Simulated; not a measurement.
MgF2 (Pa-3) by several functionals

All numbers come from a plane-wave code. Spin-unpolarised throughout; all numbers are computed.

Structure: a 12-atom cell of MgF2 (Pa-3) from a materials database, at its r2SCAN minimum. Space group Pa-3 (No. 205), cubic; conventional cell a = 4.935 Å, 10.02 Å³ an atom. Mg is surrounded by 6 F at 2.02 Å; F is surrounded by 3 Mg at 2.02 Å.

```yaml
crystal:
  lattice:
    - [4.93514, 0.00000, 0.00000]
    - [0.00000, 4.93514, 0.00000]
    - [0.00000, 0.00000, 4.93514]
  atoms:
    - { symbol: Mg, position: [0.00000, 0.50000, 0.50000] }
    - { symbol: Mg, position: [0.50000, 0.50000, 0.00000] }
    - { symbol: Mg, position: [0.50000, 0.00000, 0.50000] }
    - { symbol: Mg, position: [0.00000, 0.00000, 0.00000] }
    - { symbol: F, position: [0.34101, 0.15899, 0.84101] }
    - { symbol: F, position: [0.15899, 0.84101, 0.34101] }
    - { symbol: F, position: [0.84101, 0.34101, 0.15899] }
    - { symbol: F, position: [0.65899, 0.65899, 0.65899] }
    - { symbol: F, position: [0.34101, 0.34101, 0.34101] }
    - { symbol: F, position: [0.15899, 0.65899, 0.84101] }
    - { symbol: F, position: [0.84101, 0.15899, 0.65899] }
    - { symbol: F, position: [0.65899, 0.84101, 0.15899] }
```

Relaxed lattice by functional, symmetry kept:
```
functional  k mesh  a (Å)  volume (Å³/atom)
       PBE   6×6×6  5.015             10.51
    r2SCAN   6×6×6  4.935             10.02
    PBEsol   6×6×6  4.954             10.13
```

Gaps on the r2SCAN cell, each the least over its mesh and the special points:
```json
{"level": "PBE", "k mesh": "6×6×6", "gap (eV)": "7.08", "kind": "direct", "edges": "Γ", "least direct gap (eV)": "7.08"}
{"level": "r2SCAN", "k mesh": "6×6×6", "gap (eV)": "8.03", "kind": "direct", "edges": "Γ", "least direct gap (eV)": "8.03"}
{"level": "HSE06", "k mesh": "4×4×4", "gap (eV)": "9.40", "kind": "direct", "edges": "Γ", "least direct gap (eV)": "9.40"}
{"level": "PBE0", "k mesh": "4×4×4", "gap (eV)": "10.15", "kind": "direct", "edges": "Γ", "least direct gap (eV)": "10.15"}
```
PBE: smearing of 0.02 eV; the others have fixed occupations.
Wave cutoffs: 420 eV, 500 eV (r2SCAN).
Points off the special ones are mesh points or PBE's searched band edges, reused at the other levels.

HSE06 gives a direct gap of 9.40 eV at Γ.

r2SCAN covers 41 % of the step from PBE to HSE06. Among these functionals the gap stays direct.

r2SCAN (ground state on 4×4×4): The clamped-ion dielectric constant comes out as 2.05 in all directions. Born charges, averaged over directions: Mg +2.07, F -1.03 e. The program notes that the ground state's band table doesn't vouch for all the bands that the response reads.

The meshes of the hybrids are coarse, so their gaps aren't converged to the digits shown.

Timing: 8 timed runs behind this (inputs of 12 atoms) needed 16 to 57 s of wall time each (median 24 s), on one NVIDIA H100 GPU, with 2 threads of AMD EPYC 7R13 (Zen 3). Of these: r2SCAN single point, 16 s; PBE band structure, 16 s; PBE relaxation, 17 s; PBEsol relaxation, 28 s; PBE0 single point, 30 s; HSE06 single point, 57 s. Each time covers all that its run computed. The hosts were shared with other jobs. The program was a development build.
